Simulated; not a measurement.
Input, command and steps of a relaxation.

```yaml
crystal:
  lattice:
    - [5.0893226766, -4.0544235964, 0.0]
    - [5.0893226766, 4.0544235964, 0.0]
    - [0.0, 0.0, 8.22288206]
  atoms:
    - { symbol: Si, position: [0.821249, 0.92477616, 0.72481031] }
    - { symbol: Si, position: [0.678751, 0.57522384, 0.22481031] }
    - { symbol: Si, position: [0.57522384, 0.678751, 0.77518969] }
    - { symbol: Si, position: [0.92477616, 0.821249, 0.27518969] }
    - { symbol: Si, position: [0.178751, 0.07522384, 0.27518969] }
    - { symbol: Si, position: [0.321249, 0.42477616, 0.77518969] }
    - { symbol: Si, position: [0.42477616, 0.321249, 0.22481031] }
    - { symbol: Si, position: [0.07522384, 0.178751, 0.72481031] }
    - { symbol: Si, position: [0.14940706, 0.59481757, 0.05769116] }
    - { symbol: Si, position: [0.35059294, 0.90518243, 0.55769116] }
    - { symbol: Si, position: [0.90518243, 0.35059294, 0.44230884] }
    - { symbol: Si, position: [0.59481757, 0.14940706, 0.94230884] }
    - { symbol: Si, position: [0.85059294, 0.40518243, 0.94230884] }
    - { symbol: Si, position: [0.64940706, 0.09481757, 0.44230884] }
    - { symbol: Si, position: [0.09481757, 0.64940706, 0.55769116] }
    - { symbol: Si, position: [0.40518243, 0.85059294, 0.05769116] }
    - { symbol: Os, position: [0.18922595, 0.81077405, 0.81705566] }
    - { symbol: Os, position: [0.31077405, 0.68922595, 0.31705566] }
    - { symbol: Os, position: [0.68922595, 0.31077405, 0.68294434] }
    - { symbol: Os, position: [0.81077405, 0.18922595, 0.18294434] }
    - { symbol: Os, position: [0.71589063, 0.71589063, 0.5] }
    - { symbol: Os, position: [0.78410937, 0.78410937, 0.0] }
    - { symbol: Os, position: [0.28410937, 0.28410937, 0.5] }
    - { symbol: Os, position: [0.21589063, 0.21589063, 0.0] }
basis:
  ecutwfc: 420
kpoints:
  mp_grid: { grid: [4, 4, 2] }
hamiltonian:
  xc: pbe
scf:
  occupations: { method: gaussian, width: 0.1 }
  lower_state_search: "off"
output:
  forces: true
  stress: true
  eigenvalues: true
relax:
  adjacent_minimum: "off"
  f_tol: 0.04
  max_steps: 70
  cell: { stress_tol: 0.4 }
```

```bash
dft run input.yaml --threads 1 --pin off --max-ram 2560MiB --backend cpu --events-out ev --progress --plain --runs-dir out
```

Level of theory: DFT PBE, scalar-relativistic, plane waves, PAW.

Of 5 frames 4 are shown, positions in Å and forces in eV/Å; the SCF threshold varies from step to step. Steps run on the plane waves of an earlier cell, with a Pulay correction in the pressure. The basis is chosen afresh for the last frame, the zero of the energies, and at times for earlier ones too; energy and pressure step there, also at an unchanged geometry.

```xyz
24
Lattice="5.0893 -4.0544 0.0000 5.0893 4.0544 0.0000 0.0000 0.0000 8.2229" Properties=species:S:1:pos:R:3:forces:R:3 pbc="T T T" step=1 free_energy_over_end_meV_per_atom=3.31 pressure_GPa=4.03
Si    8.8861    0.4197    5.9600    0.0202    0.0415   -0.0660
Si    6.3819   -0.4197    1.8486   -0.0202   -0.0415   -0.0660
Si    6.3819    0.4197    6.3743   -0.0202    0.0415    0.0660
Si    8.8861   -0.4197    2.2629    0.0202   -0.0415    0.0660
Si    1.2926   -0.4197    2.2629   -0.0202   -0.0415    0.0660
Si    3.7968    0.4197    6.3743    0.0202    0.0415    0.0660
Si    3.7968   -0.4197    1.8486    0.0202   -0.0415   -0.0660
Si    1.2926    0.4197    5.9600   -0.0202    0.0415   -0.0660
Si    3.7876    1.8059    0.4744   -0.0034   -0.0459    0.0507
Si    6.3910    2.2485    4.5858    0.0034    0.0459    0.0507
Si    6.3910   -2.2485    3.6371    0.0034   -0.0459   -0.0507
Si    3.7876   -1.8059    7.7485   -0.0034    0.0459   -0.0507
Si    6.3910   -1.8059    7.7485    0.0034    0.0459   -0.0507
Si    3.7876   -2.2485    3.6371   -0.0034   -0.0459   -0.0507
Si    3.7876    2.2485    4.5858   -0.0034    0.0459    0.0507
Si    6.3910    1.8059    0.4744    0.0034   -0.0459    0.0507
Os    5.0893    2.5200    6.7186    0.0000    0.1242    0.1552
Os    5.0893    1.5344    2.6071    0.0000   -0.1242    0.1552
Os    5.0893   -1.5344    5.6158    0.0000    0.1242   -0.1552
Os    5.0893   -2.5200    1.5043    0.0000   -0.1242   -0.1552
Os    7.2868    0.0000    4.1114   -0.2067    0.0000    0.0000
Os    7.9812    0.0000    0.0000    0.2067    0.0000    0.0000
Os    2.8918    0.0000    4.1114    0.2067    0.0000    0.0000
Os    2.1975    0.0000    0.0000   -0.2067    0.0000    0.0000
24
Lattice="5.1046 -4.0847 0.0000 5.1046 4.0847 0.0000 0.0000 0.0000 8.2869" Properties=species:S:1:pos:R:3:forces:R:3 pbc="T T T" step=2 free_energy_over_end_meV_per_atom=0.40 pressure_GPa=-0.76
Si    8.9129    0.4318    6.0010    0.0051   -0.0105    0.0072
Si    6.4009   -0.4318    1.8576   -0.0051    0.0105    0.0072
Si    6.4009    0.4318    6.4293   -0.0051   -0.0105   -0.0072
Si    8.9129   -0.4318    2.2859    0.0051    0.0105   -0.0072
Si    1.2963   -0.4318    2.2859   -0.0051    0.0105   -0.0072
Si    3.8083    0.4318    6.4293    0.0051   -0.0105   -0.0072
Si    3.8083   -0.4318    1.8576    0.0051    0.0105    0.0072
Si    1.2963    0.4318    6.0010   -0.0051   -0.0105    0.0072
Si    3.7975    1.8142    0.4882   -0.0255    0.0156   -0.0243
Si    6.4117    2.2705    4.6317    0.0255   -0.0156   -0.0243
Si    6.4117   -2.2705    3.6552    0.0255    0.0156    0.0243
Si    3.7975   -1.8142    7.7987   -0.0255   -0.0156    0.0243
Si    6.4117   -1.8142    7.7987    0.0255   -0.0156    0.0243
Si    3.7975   -2.2705    3.6552   -0.0255    0.0156    0.0243
Si    3.7975    2.2705    4.6317   -0.0255   -0.0156   -0.0243
Si    6.4117    1.8142    0.4882    0.0255    0.0156   -0.0243
Os    5.1046    2.5506    6.7845    0.0000   -0.1006   -0.1017
Os    5.1046    1.5341    2.6411    0.0000    0.1006   -0.1017
Os    5.1046   -1.5341    5.6458    0.0000   -0.1006    0.1017
Os    5.1046   -2.5506    1.5023    0.0000    0.1006    0.1017
Os    7.2967    0.0000    4.1434    0.1282    0.0000    0.0000
Os    8.0171    0.0000    0.0000   -0.1282    0.0000    0.0000
Os    2.9125    0.0000    4.1434   -0.1282    0.0000    0.0000
Os    2.1921    0.0000    0.0000    0.1282    0.0000    0.0000
24
Lattice="5.1120 -4.0811 0.0000 5.1120 4.0811 0.0000 0.0000 0.0000 8.2765" Properties=species:S:1:pos:R:3:forces:R:3 pbc="T T T" step=3 free_energy_over_end_meV_per_atom=0.12 pressure_GPa=-0.20
Si    8.9263    0.4248    5.9966    0.0084    0.0049   -0.0054
Si    6.4096   -0.4248    1.8583   -0.0084   -0.0049   -0.0054
Si    6.4096    0.4248    6.4182   -0.0084    0.0049    0.0054
Si    8.9263   -0.4248    2.2799    0.0084   -0.0049    0.0054
Si    1.2976   -0.4248    2.2799   -0.0084   -0.0049    0.0054
Si    3.8143    0.4248    6.4182    0.0084    0.0049    0.0054
Si    3.8143   -0.4248    1.8583    0.0084   -0.0049   -0.0054
Si    1.2976    0.4248    5.9966   -0.0084    0.0049   -0.0054
Si    3.8028    1.8164    0.4812    0.0069   -0.0008   -0.0001
Si    6.4211    2.2647    4.6195   -0.0069    0.0008   -0.0001
Si    6.4211   -2.2647    3.6570   -0.0069   -0.0008    0.0001
Si    3.8028   -1.8164    7.7953    0.0069    0.0008    0.0001
Si    6.4211   -1.8164    7.7953   -0.0069    0.0008    0.0001
Si    3.8028   -2.2647    3.6570    0.0069   -0.0008    0.0001
Si    3.8028    2.2647    4.6195    0.0069    0.0008   -0.0001
Si    6.4211    1.8164    0.4812   -0.0069   -0.0008   -0.0001
Os    5.1120    2.5389    6.7666    0.0000    0.0300    0.0373
Os    5.1120    1.5422    2.6284    0.0000   -0.0300    0.0373
Os    5.1120   -1.5422    5.6481    0.0000    0.0300   -0.0373
Os    5.1120   -2.5389    1.5099    0.0000   -0.0300   -0.0373
Os    7.3157    0.0000    4.1383   -0.0406    0.0000    0.0000
Os    8.0202    0.0000    0.0000    0.0406    0.0000    0.0000
Os    2.9082    0.0000    4.1383    0.0406    0.0000    0.0000
Os    2.2038    0.0000    0.0000   -0.0406    0.0000    0.0000
24
Lattice="5.1076 -4.0792 0.0000 5.1076 4.0792 0.0000 0.0000 0.0000 8.2750" Properties=species:S:1:pos:R:3:forces:R:3 pbc="T T T" step=5 free_energy_over_end_meV_per_atom=0.00 pressure_GPa=0.01
Si    8.9193    0.4275    5.9942   -0.0107   -0.0031    0.0003
Si    6.4035   -0.4275    1.8567    0.0107    0.0031    0.0003
Si    6.4035    0.4275    6.4184    0.0107   -0.0031   -0.0003
Si    8.9193   -0.4275    2.2809   -0.0107    0.0031   -0.0003
Si    1.2959   -0.4275    2.2809    0.0107    0.0031   -0.0003
Si    3.8117    0.4275    6.4184   -0.0107   -0.0031   -0.0003
Si    3.8117   -0.4275    1.8567   -0.0107    0.0031    0.0003
Si    1.2959    0.4275    5.9942    0.0107   -0.0031    0.0003
Si    3.8002    1.8145    0.4832   -0.0124    0.0003   -0.0027
Si    6.4150    2.2647    4.6208    0.0124   -0.0003   -0.0027
Si    6.4150   -2.2647    3.6543    0.0124    0.0003    0.0027
Si    3.8002   -1.8145    7.7918   -0.0124   -0.0003    0.0027
Si    6.4150   -1.8145    7.7918    0.0124   -0.0003    0.0027
Si    3.8002   -2.2647    3.6543   -0.0124    0.0003    0.0027
Si    3.8002    2.2647    4.6208   -0.0124   -0.0003   -0.0027
Si    6.4150    1.8145    0.4832    0.0124    0.0003   -0.0027
Os    5.1076    2.5415    6.7689    0.0000   -0.0075   -0.0072
Os    5.1076    1.5377    2.6314    0.0000    0.0075   -0.0072
Os    5.1076   -1.5377    5.6436    0.0000   -0.0075    0.0072
Os    5.1076   -2.5415    1.5061    0.0000    0.0075    0.0072
Os    7.3078    0.0000    4.1375   -0.0100    0.0000    0.0000
Os    8.0150    0.0000    0.0000    0.0100    0.0000    0.0000
Os    2.9074    0.0000    4.1375    0.0100    0.0000    0.0000
Os    2.2002    0.0000    0.0000   -0.0100    0.0000    0.0000
```

The run took 3.1 min on 1 thread of Intel(R) Xeon(R) Platinum 8259CL CPU @ 2.50GHz (Skylake/Cascade Lake), with other jobs on the host, peak memory 0.91 GiB.

The k mesh is coarse. Spin–orbit coupling is left out, which can shift energies with elements as heavy as these.